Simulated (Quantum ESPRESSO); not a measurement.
# NbC (Niobocarbide) (Fm-3m) in Quantum ESPRESSO: settings compared

One crystal, NbC (Niobocarbide), is run at these levels: PBEsol, PBE; tasks: single point.

Everything below comes from runs of Quantum ESPRESSO 7.5. Logs are shortened: lines on timing, memory, paths and dates and some standing lists are left out, and cuts for length are marked.

### 1 Starting point

Symmetry: Fm-3m, No. 225, cubic system. Conventional cell: a = 4.469 Å, b = 4.469 Å, c = 4.469 Å, α = 90.00°, β = 90.00°, γ = 90.00°. Nb (site symmetry m-3m) has 6 C at 2.23 Å as nearest neighbours. C (site symmetry m-3m) is surrounded by 6 Nb at 2.23 Å.

### 2 Single point, PBEsol

scf.in reads:

```
&CONTROL
  calculation = 'scf'
  prefix = 'pwscf'
  outdir = './tmp'
  pseudo_dir = './pseudo'
/
&SYSTEM
  ibrav = 0
  nat = 2
  ntyp = 2
  ecutwfc = 82
  nbnd = 15
  occupations = 'smearing'
  smearing = 'fd'
  degauss = 0.00367493
  force_symmorphic = .true.
/
&ELECTRONS
  conv_thr = 4d-10
  electron_maxstep = 120
  mixing_beta = 0.5
/
ATOMIC_SPECIES
Nb    92.9064 Nb.upf
C     12.0110 C.upf
CELL_PARAMETERS angstrom
   0.0000000000    2.2345500000    2.2345500000
   2.2345500000    0.0000000000    2.2345500000
   2.2345500000    2.2345500000    0.0000000000
ATOMIC_POSITIONS crystal
Nb     0.0000000000    0.0000000000    0.0000000000
C      0.5000000000    0.5000000000    0.5000000000
K_POINTS automatic
20 20 20 0 0 0
```

nscf.in reads:

```
&CONTROL
  calculation = 'nscf'
  prefix = 'pwscf'
  outdir = './tmp'
  pseudo_dir = './pseudo'
/
&SYSTEM
  ibrav = 0
  nat = 2
  ntyp = 2
  ecutwfc = 82
  nbnd = 39
  occupations = 'smearing'
  smearing = 'fd'
  degauss = 0.00367493
  force_symmorphic = .true.
/
&ELECTRONS
  conv_thr = 1d-08
  diago_full_acc = .true.
  diago_thr_init = 1d-06
/
ATOMIC_SPECIES
Nb    92.9064 Nb.upf
C     12.0110 C.upf
CELL_PARAMETERS angstrom
   0.0000000000    2.2345500000    2.2345500000
   2.2345500000    0.0000000000    2.2345500000
   2.2345500000    2.2345500000    0.0000000000
ATOMIC_POSITIONS crystal
Nb     0.0000000000    0.0000000000    0.0000000000
C      0.5000000000    0.5000000000    0.5000000000
K_POINTS automatic
20 20 20 0 0 0
```

Potentials or basis: PseudoDojo 0.4.1 SR PBEsol standard.

Launch:

```
$ OMP_NUM_THREADS=1 pw.x -in scf.in > scf.out
$ OMP_NUM_THREADS=1 pw.x -in nscf.in > nscf.out
```

scf.out:

```text
This program is part of the open-source Quantum ESPRESSO suite
     for quantum simulation of materials; please cite
[... 9 lines left out ...]
     --------------------
     sticks:   dense  smooth     PW     G-vecs:    dense   smooth      PW
     Sum         805     805    253                15089    15089    2637

     Using Slab Decomposition

     bravais-lattice index     =            0
     lattice parameter (alat)  =       5.9718  a.u.
     unit-cell volume          =     150.5902 (a.u.)^3
     number of atoms/cell      =            2
     number of atomic types    =            2
     number of electrons       =        17.00
     number of Kohn-Sham states=           15
     kinetic-energy cutoff     =      82.0000  Ry
     charge density cutoff     =     328.0000  Ry
     scf convergence threshold =      4.0E-10
     mixing beta               =       0.5000
     number of iterations used =            8  plain     mixing
     Exchange-correlation= PBESOL
                           (   1   4  10   8   0   0   0)

     celldm(1)=   5.971782  celldm(2)=   0.000000  celldm(3)=   0.000000
     celldm(4)=   0.000000  celldm(5)=   0.000000  celldm(6)=   0.000000

     crystal axes: (cart. coord. in units of alat)
               a(1) = (   0.000000   0.707107   0.707107 )
               a(2) = (   0.707107   0.000000   0.707107 )
               a(3) = (   0.707107   0.707107   0.000000 )

     reciprocal axes: (cart. coord. in units 2 pi/alat)
               b(1) = ( -0.707107  0.707107  0.707107 )
               b(2) = (  0.707107 -0.707107  0.707107 )
               b(3) = (  0.707107  0.707107 -0.707107 )

     PseudoPot. # 1 for Nb read from file:
     Nb.upf
     Pseudo is Norm-conserving + core correction, Zval = 13.0
     Generated using ONCVPSP code by D. R. Hamann
     Using radial grid of 1660 points,  6 beta functions with:
                l(1) =   0
                l(2) =   0
                l(3) =   1
                l(4) =   1
                l(5) =   2
                l(6) =   2

     PseudoPot. # 2 for C  read from file:
     C.upf
     Pseudo is Norm-conserving + core correction, Zval =  4.0
     Generated using ONCVPSP code by D. R. Hamann
     Using radial grid of 1248 points,  4 beta functions with:
                l(1) =   0
                l(2) =   0
                l(3) =   1
                l(4) =   1

     atomic species   valence    mass     pseudopotential
     Nb               13.00    92.90640     Nb( 1.00)
     C                 4.00    12.01100     C ( 1.00)

     48 Sym. Ops., with inversion, found

   Cartesian axes

     site n.     atom                  positions (alat units)
         1        Nb     tau(   1) = (   0.0000000   0.0000000   0.0000000  )
         2        C      tau(   2) = (   0.7071068   0.7071068   0.7071068  )

     number of k points=   256  Fermi-Dirac smearing, width (Ry)=  0.0037

     Number of k-points >= 100: set verbosity='high' to print them.

     Dense  grid:    15089 G-vectors     FFT dimensions: (  36,  36,  36)

     Initial potential from superposition of free atoms

     starting charge      16.9978, renormalised to      17.0000
     Starting wfcs are   14 randomized atomic wfcs +    1 random wfcs

     Self-consistent Calculation

     iteration #  1     ecut=    82.00 Ry     beta= 0.50
     Davidson diagonalization with overlap
     ethr =  1.00E-02,  avg # of iterations =  4.5

     total energy              =    -136.21980262 Ry
     estimated scf accuracy    <       1.00712502 Ry

     iteration #  2     ecut=    82.00 Ry     beta= 0.50
     Davidson diagonalization with overlap
     ethr =  5.92E-03,  avg # of iterations =  2.1

     total energy              =    -136.49025357 Ry
     estimated scf accuracy    <       0.61631658 Ry

     iteration #  3     ecut=    82.00 Ry     beta= 0.50
     Davidson diagonalization with overlap
     ethr =  3.63E-03,  avg # of iterations =  1.1

     total energy              =    -136.60471042 Ry
     estimated scf accuracy    <       0.00787712 Ry

     iteration #  4     ecut=    82.00 Ry     beta= 0.50
     Davidson diagonalization with overlap
     ethr =  4.63E-05,  avg # of iterations =  3.7

     total energy              =    -136.60566549 Ry
     estimated scf accuracy    <       0.00126998 Ry

     iteration #  5     ecut=    82.00 Ry     beta= 0.50
     Davidson diagonalization with overlap
     ethr =  7.47E-06,  avg # of iterations =  2.6

     total energy              =    -136.60596726 Ry
     estimated scf accuracy    <       0.00079943 Ry

     iteration #  6     ecut=    82.00 Ry     beta= 0.50
     Davidson diagonalization with overlap
     ethr =  4.70E-06,  avg # of iterations =  1.1

     total energy              =    -136.60573227 Ry
     estimated scf accuracy    <       0.00044138 Ry

     iteration #  7     ecut=    82.00 Ry     beta= 0.50
     Davidson diagonalization with overlap
     ethr =  2.60E-06,  avg # of iterations =  2.2

     total energy              =    -136.60582206 Ry
     estimated scf accuracy    <       0.00001369 Ry

     iteration #  8     ecut=    82.00 Ry     beta= 0.50
     Davidson diagonalization with overlap
     ethr =  8.05E-08,  avg # of iterations =  1.6

     total energy              =    -136.60581929 Ry
     estimated scf accuracy    <       0.00001424 Ry

     iteration #  9     ecut=    82.00 Ry     beta= 0.50
     Davidson diagonalization with overlap
     ethr =  8.05E-08,  avg # of iterations =  1.0

     total energy              =    -136.60581786 Ry
     estimated scf accuracy    <       0.00000411 Ry

     iteration # 10     ecut=    82.00 Ry     beta= 0.50
     Davidson diagonalization with overlap
     ethr =  2.42E-08,  avg # of iterations =  2.0

     total energy              =    -136.60581875 Ry
     estimated scf accuracy    <       0.00000014 Ry

     iteration # 11     ecut=    82.00 Ry     beta= 0.50
     Davidson diagonalization with overlap
     ethr =  8.20E-10,  avg # of iterations =  1.6

     total energy              =    -136.60581871 Ry
     estimated scf accuracy    <       0.00000008 Ry

     iteration # 12     ecut=    82.00 Ry     beta= 0.50
     Davidson diagonalization with overlap
     ethr =  4.64E-10,  avg # of iterations =  2.0

     total energy              =    -136.60581872 Ry
     estimated scf accuracy    <          7.3E-10 Ry

     iteration # 13     ecut=    82.00 Ry     beta= 0.50
     Davidson diagonalization with overlap
     ethr =  4.32E-12,  avg # of iterations =  2.0

     End of self-consistent calculation

     Number of k-points >= 100: set verbosity='high' to print the bands.

     the Fermi energy is    18.8858 ev

!    total energy              =    -136.60581872 Ry
     estimated scf accuracy    <          1.1E-10 Ry
     smearing contrib. (-TS)   =      -0.00038627 Ry
     internal energy E=F+TS    =    -136.60543245 Ry

     The total energy is F=E-TS. E is the sum of the following terms:
     one-electron contribution =      -7.17045875 Ry
     hartree contribution      =      14.67080899 Ry
     xc contribution           =     -30.25273281 Ry
     ewald contribution        =    -113.85304987 Ry

     convergence has been achieved in  13 iterations

=------------------------------------------------------------------------------=
   JOB DONE.
=------------------------------------------------------------------------------=
```

nscf.out:

```text
This program is part of the open-source Quantum ESPRESSO suite
     for quantum simulation of materials; please cite
         "P. Giannozzi et al., J. Phys.:Condens. Matter 21 395502 (2009);
         "P. Giannozzi et al., J. Phys.:Condens. Matter 29 465901 (2017);
         "P. Giannozzi et al., J. Chem. Phys. 152 154105 (2020);
     in publications or presentations arising from this work. More details at

[... 87 lines left out ...]

     Number of k-points >= 100: set verbosity='high' to print the bands.

     the Fermi energy is    18.8858 ev
     (compare with:    18.8858 eV, computed in scf)

=------------------------------------------------------------------------------=
   JOB DONE.
=------------------------------------------------------------------------------=
```

Run time: 1.8 min. Hardware: 1 thread of Intel Xeon 6975P-C (Granite Rapids), shared host; peak memory 0.15 GiB.

Results:

```yaml
Band_gap_on_the_k_mesh_mean-field_level: none (metal or under the smearing width)
```

### 3 Single point, PBE

Changes to scf.in since step 2:

```diff
@@ -33,2 +33,2 @@
 K_POINTS automatic
-20 20 20 0 0 0
+10 10 10 0 0 0
```

Changes to nscf.in since step 2:

```diff
@@ -11,3 +11,3 @@
   ecutwfc = 82
-  nbnd = 39
+  nbnd = 109
   occupations = 'smearing'
@@ -33,2 +33,2 @@
 K_POINTS automatic
-20 20 20 0 0 0
+4 4 4 0 0 0
```

Potentials or basis: PseudoDojo 0.4.1 SR PBE standard.

Launch:

```
$ OMP_NUM_THREADS=1 pw.x -in scf.in > scf.out
$ OMP_NUM_THREADS=1 pw.x -in nscf.in > nscf.out
```

scf.out:

```text
This program is part of the open-source Quantum ESPRESSO suite
     for quantum simulation of materials; please cite
[... 9 lines left out ...]
     --------------------
     sticks:   dense  smooth     PW     G-vecs:    dense   smooth      PW
     Sum         805     805    253                15089    15089    2637

     Using Slab Decomposition

     bravais-lattice index     =            0
     lattice parameter (alat)  =       5.9718  a.u.
     unit-cell volume          =     150.5902 (a.u.)^3
     number of atoms/cell      =            2
     number of atomic types    =            2
     number of electrons       =        17.00
     number of Kohn-Sham states=           15
     kinetic-energy cutoff     =      82.0000  Ry
     charge density cutoff     =     328.0000  Ry
     scf convergence threshold =      4.0E-10
     mixing beta               =       0.5000
     number of iterations used =            8  plain     mixing
     Exchange-correlation= PBE
                           (   1   4   3   4   0   0   0)

     celldm(1)=   5.971782  celldm(2)=   0.000000  celldm(3)=   0.000000
     celldm(4)=   0.000000  celldm(5)=   0.000000  celldm(6)=   0.000000

     crystal axes: (cart. coord. in units of alat)
               a(1) = (   0.000000   0.707107   0.707107 )
               a(2) = (   0.707107   0.000000   0.707107 )
               a(3) = (   0.707107   0.707107   0.000000 )

     reciprocal axes: (cart. coord. in units 2 pi/alat)
               b(1) = ( -0.707107  0.707107  0.707107 )
               b(2) = (  0.707107 -0.707107  0.707107 )
               b(3) = (  0.707107  0.707107 -0.707107 )

     PseudoPot. # 1 for Nb read from file:
     Nb.upf
     Pseudo is Norm-conserving + core correction, Zval = 13.0
     Generated using ONCVPSP code by D. R. Hamann
     Using radial grid of 1680 points,  6 beta functions with:
                l(1) =   0
                l(2) =   0
                l(3) =   1
                l(4) =   1
                l(5) =   2
                l(6) =   2

     PseudoPot. # 2 for C  read from file:
     C.upf
     Pseudo is Norm-conserving + core correction, Zval =  4.0
     Generated using ONCVPSP code by D. R. Hamann
     Using radial grid of 1248 points,  4 beta functions with:
                l(1) =   0
                l(2) =   0
                l(3) =   1
                l(4) =   1

     atomic species   valence    mass     pseudopotential
     Nb               13.00    92.90640     Nb( 1.00)
     C                 4.00    12.01100     C ( 1.00)

     48 Sym. Ops., with inversion, found

   Cartesian axes

     site n.     atom                  positions (alat units)
         1        Nb     tau(   1) = (   0.0000000   0.0000000   0.0000000  )
         2        C      tau(   2) = (   0.7071068   0.7071068   0.7071068  )

     number of k points=    47  Fermi-Dirac smearing, width (Ry)=  0.0037
                       cart. coord. in units 2pi/alat
        k(    1) = (   0.0000000   0.0000000   0.0000000), wk =   0.0020000
        k(    2) = (   0.0707107   0.0707107  -0.0707107), wk =   0.0160000
        k(    3) = (   0.1414214   0.1414214  -0.1414214), wk =   0.0160000
        k(    4) = (   0.2121320   0.2121320  -0.2121320), wk =   0.0160000
        k(    5) = (   0.2828427   0.2828427  -0.2828427), wk =   0.0160000
        k(    6) = (  -0.3535534  -0.3535534   0.3535534), wk =   0.0080000
[... 39 lines left out ...]
        k(   46) = (  -0.0707107  -0.3535534   0.6363961), wk =   0.0480000
        k(   47) = (  -0.7071068   0.2828427   0.0000000), wk =   0.0240000

     Dense  grid:    15089 G-vectors     FFT dimensions: (  36,  36,  36)

     Initial potential from superposition of free atoms

     starting charge      16.9976, renormalised to      17.0000
     Starting wfcs are   14 randomized atomic wfcs +    1 random wfcs

     Self-consistent Calculation

     iteration #  1     ecut=    82.00 Ry     beta= 0.50
     Davidson diagonalization with overlap
     ethr =  1.00E-02,  avg # of iterations =  4.7

     total energy              =    -136.29752617 Ry
     estimated scf accuracy    <       1.05363796 Ry

     iteration #  2     ecut=    82.00 Ry     beta= 0.50
     Davidson diagonalization with overlap
     ethr =  6.20E-03,  avg # of iterations =  2.1

     total energy              =    -136.58135715 Ry
     estimated scf accuracy    <       0.63486596 Ry

     iteration #  3     ecut=    82.00 Ry     beta= 0.50
     Davidson diagonalization with overlap
     ethr =  3.73E-03,  avg # of iterations =  1.1
[... 57 lines left out ...]
     total energy              =    -136.70021528 Ry
     estimated scf accuracy    <          9.5E-09 Ry

     iteration # 12     ecut=    82.00 Ry     beta= 0.50
     Davidson diagonalization with overlap
     ethr =  5.61E-11,  avg # of iterations =  2.0

     total energy              =    -136.70021528 Ry
     estimated scf accuracy    <          7.0E-10 Ry

     iteration # 13     ecut=    82.00 Ry     beta= 0.50
     Davidson diagonalization with overlap
     ethr =  4.11E-12,  avg # of iterations =  2.0

     End of self-consistent calculation

          k = 0.0000 0.0000 0.0000 (  1917 PWs)   bands (ev):

   -36.7668 -12.4916 -12.4916 -12.4916   5.5415  17.6709  17.6709  17.6709
    18.7658  18.7658  18.7658  19.3401  19.3401  26.6192  29.0298

          k = 0.0707 0.0707-0.0707 (  1889 PWs)   bands (ev):

   -36.7566 -12.5770 -12.4995 -12.4995   5.7924  16.6973  17.0585  17.0585
    18.1676  18.1676  19.2661  21.0493  21.0493  27.0672  29.6244

          k = 0.1414 0.1414-0.1414 (  1901 PWs)   bands (ev):

   -36.7300 -12.7951 -12.5202 -12.5202   6.4885  15.1173  15.7209  15.7209
    18.7622  18.7622  19.8319  23.2100  23.2100  27.9191  30.9622

          k = 0.2121 0.2121-0.2121 (  1892 PWs)   bands (ev):

   -36.6968 -13.0549 -12.5455 -12.5455   7.4833  13.5314  14.6941  14.6941
    19.7111  19.7111  20.5493  25.3505  25.3505  27.7432  32.2237
[... 118 lines left out ...]
   -36.6377 -13.1659 -12.7516 -12.7516   7.0120  14.4227  15.0086  17.4168
    17.4168  20.7912  22.3653  22.3653  25.7130  29.5698  31.6151

          k =-0.0707-0.6364 0.6364 (  1880 PWs)   bands (ev):

   -36.6273 -13.1950 -12.8064 -12.7595   7.0421  14.6822  14.8797  16.9672
    17.7063  21.6983  22.2439  22.2941  25.5339  29.4833  31.1816

          k = 0.0000-0.5657 0.5657 (  1876 PWs)   bands (ev):

   -36.6251 -13.1463 -12.9108 -12.7311   7.3585  14.1964  14.8638  15.9616
    18.2196  21.7225  22.3688  23.6024  25.0842  30.4411  30.9378

          k =-0.7071 0.0000 0.0000 (  1868 PWs)   bands (ev):

   -36.6239 -13.2284 -12.7787 -12.7787   6.8694  14.8043  15.1261  17.6714
    17.6714  20.9747  22.2091  22.2091  25.4552  29.0736  31.1335

          k = 0.2828 0.1414 0.0000 (  1897 PWs)   bands (ev):

   -36.7088 -12.8656 -12.6252 -12.5457   6.9172  13.9853  15.5957  15.6840
    18.0040  20.1571  21.0781  21.9920  24.9034  28.9546  31.8846

          k = 0.3536 0.2121-0.0707 (  1895 PWs)   bands (ev):

   -36.6798 -13.0446 -12.6880 -12.5721   7.6363  13.1663  14.7186  15.0830
    18.6986  20.8661  21.6814  23.3423  26.3394  28.8636  32.2878

          k =-0.2828-0.4243 0.5657 (  1893 PWs)   bands (ev):

   -36.6562 -13.1934 -12.7192 -12.6051   8.2953  12.4815  14.2739  14.5955
    19.6092  21.1962  22.1109  24.9763  26.6667  28.3477  32.3176

          k =-0.2121-0.3536 0.4950 (  1890 PWs)   bands (ev):

   -36.6471 -13.2503 -12.7269 -12.6210   8.5810  12.1827  14.2804  14.2899
    20.4495  20.8713  22.2054  25.9029  26.7834  27.7301  32.1808
[... 28 lines left out ...]
   -36.6363 -13.1495 -12.7943 -12.7435   7.2700  14.2294  14.7835  16.1221
    18.1209  21.7178  22.3509  22.5229  25.8254  29.9727  31.3364

          k =-0.0707-0.4950 0.6364 (  1884 PWs)   bands (ev):

   -36.6272 -13.1324 -12.8906 -12.7494   7.4745  14.1930  14.7076  15.4251
    18.8091  21.6260  22.2865  23.5207  25.2795  30.5224  31.3626

          k = 0.0000-0.4243 0.5657 (  1877 PWs)   bands (ev):

   -36.6285 -13.0393 -13.0173 -12.7103   7.8181  13.5666  14.6470  14.9519
    19.6328  20.9765  22.3505  24.5077  25.1884  31.1667  31.2814

          k =-0.7071 0.1414 0.0000 (  1876 PWs)   bands (ev):

   -36.6238 -13.1867 -12.8229 -12.7844   7.1161  14.6580  14.9811  16.2121
    18.3150  22.0313  22.2119  22.2800  25.2870  29.8932  31.0658

          k =-0.1414-0.4243 0.7071 (  1880 PWs)   bands (ev):

   -36.6327 -13.1001 -12.9049 -12.7236   7.7799  13.6608  14.5778  14.9024
    19.5861  21.2058  22.3268  23.6099  25.8398  30.4534  32.2515

          k =-0.0707-0.3536 0.6364 (  1882 PWs)   bands (ev):

   -36.6272 -13.0617 -12.9670 -12.7507   7.7975  13.7641  14.5818  14.8243
    20.4059  20.4267  22.2634  24.6569  24.6577  31.0673  32.1593

          k =-0.7071 0.2828 0.0000 (  1884 PWs)   bands (ev):

   -36.6238 -13.0763 -12.9373 -12.7936   7.5875  14.5515  14.5907  14.7004
    19.7475  21.2075  22.2165  23.7463  24.7240  31.4436  32.0025

     the Fermi energy is    18.9187 ev

!    total energy              =    -136.70021528 Ry
     estimated scf accuracy    <          4.6E-11 Ry
     smearing contrib. (-TS)   =      -0.00020861 Ry
     internal energy E=F+TS    =    -136.70000667 Ry

     The total energy is F=E-TS. E is the sum of the following terms:
     one-electron contribution =      -7.10670738 Ry
     hartree contribution      =      14.70279833 Ry
     xc contribution           =     -30.44304775 Ry
     ewald contribution        =    -113.85304987 Ry

     convergence has been achieved in  13 iterations

=------------------------------------------------------------------------------=
   JOB DONE.
=------------------------------------------------------------------------------=
```

Wall time 33 s (1 thread of Arm Neoverse V2, shared host); peak memory 0.06 GiB.

Results:

```yaml
Band_gap_on_the_k_mesh_mean-field_level: none (metal or under the smearing width)
```

Levels at points of the mesh, in eV from the Fermi level:
| k point | band 5 | band 6 | band 7 | band 8 | band 9 | band 10 | band 11 | band 12 |
| --- | --- | --- | --- | --- | --- | --- | --- | --- |
| (0.00, 0.00, 0.00) | -13.24 | -1.11 | -1.11 | -1.11 | -0.02 | -0.02 | -0.02 | 0.56 |
| (0.00, 0.00, -0.50) | -9.58 | -7.36 | -4.93 | -4.93 | 2.33 | 2.33 | 3.77 | 6.02 |
| (0.00, -0.50, -0.50) | -11.91 | -3.98 | -3.65 | -1.11 | -1.11 | 2.19 | 3.43 | 3.43 |

Caveat: the k mesh is coarse (spacing up to 0.61 Å⁻¹), so the values aren't converged.
